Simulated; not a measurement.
TiAu: strain energy, fitted

TiAu, Pm-3m, a = 3.218 Å. The structure is a COD entry; whether it is the stable form wasn't checked. The program: PBEsol, PAW, 420 eV, Γ-centred 14×14×14 mesh on 2 atoms, Gaussian smearing 0.10 eV; no spin polarisation. Series: strain along c alone, the other axes held, atoms fixed by symmetry; x is the strain in per cent. y is the free energy over the unstrained cell, V0 = 16.659 Å³/atom.

```
x (%) y (meV/atom)
 -6.0             ?
 -4.0         12.71
 -2.0          3.09
  0.0          0.00
  2.0          2.97
  4.0         11.54
  6.0         25.07
```

Problem. Fit y = c2 x² + c3 x³ to the other rows, turn c2 into a modulus, and predict the missing energy.

Solution. Least squares on the rows shown. y = 0.75602 x² − 0.0098133 x³. In eV per unit strain² c2 is 7.560; this is C33 with relaxed ions (E = ½ C33 V0 ε²): 2 × 7.560 × 160.2 / (16.659) = 145 GPa. At x = -6.0 the fit asked for gives 29.34 meV/atom. The run gave 29.78 meV/atom, so the fit is 0.44 meV/atom too low, 1.5 % of the span of the series, against an rms of 0.04 meV/atom on the fitted rows. The row lies outside the fitted range. With a term in x⁴ added, a fit to the same known rows predicts 29.03 meV/atom, further off still.

Spin polarisation was left out, and a magnetic state may lie lower. Spin–orbit coupling is left out, which can shift energies with elements as heavy as these.

Time and hardware: 7 of the runs behind this (PBEsol single point; inputs of 2 atoms) needed 3.3 to 7.1 s of wall time each (median 7 s), on one thread (processor not recorded). The program was a development build.
